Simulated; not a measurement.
The system is LaC2.

```xyz
3
Lattice="-1.9670 1.9670 3.2860 1.9670 -1.9670 3.2860 1.9670 1.9670 -3.2860" Properties=species:S:1:pos:R:3 pbc="T T T"
La    0.0000    0.0000    0.0000
C     0.0000    0.0000    3.9235
C     0.0000    0.0000    2.6485
```

Base run:

| Property | Result |
| --- | --- |
| Program | unnamed code |
| Functional | RPBE |
| Potentials or basis | built-in PAW |
| Cutoff | 420 eV (not typed: the program's choice for these potentials) |
| k mesh | 10 × 10 × 10 |
| Occupations | fermi-dirac, width 0.05 eV |
| Spin | no spin polarisation |

Its results: band gap on the k mesh none (metal or under the smearing width); pressure 4.7 GPa; largest force 1.533 eV/Å.

Problem. After a change of settings the same cell gave: band gap on the k mesh none (metal or under the smearing width); pressure 4.1 GPa; largest force 1.472 eV/Å. Which change was it?
A. functional from RPBE to BLYP
B. functional from RPBE to PBEsol
C. functional from RPBE to revPBE

Solution. C.

Caveats: spin-orbit coupling is left out, which moves the levels of the heavy elements; the PAW data sets come from PBE, with cores solved anew for the run's functional, which leaves a small shift of forces and pressure; forces of over 1 eV/Å show positions far from the minimum, so gaps and moduli don't describe the material at rest.

Wall-clock times with 3 atoms in the input: RPBE band structure, 1.5 s; PBEsol band structure, 1.5 s; BLYP band structure, 1.6 s; revPBE band structure, 1.9 s. They ran on 2 threads of AMD EPYC 9R45 (Zen 5). This isn't a like-for-like benchmark. The hosts were shared, so the times are rough. The program was a development build.
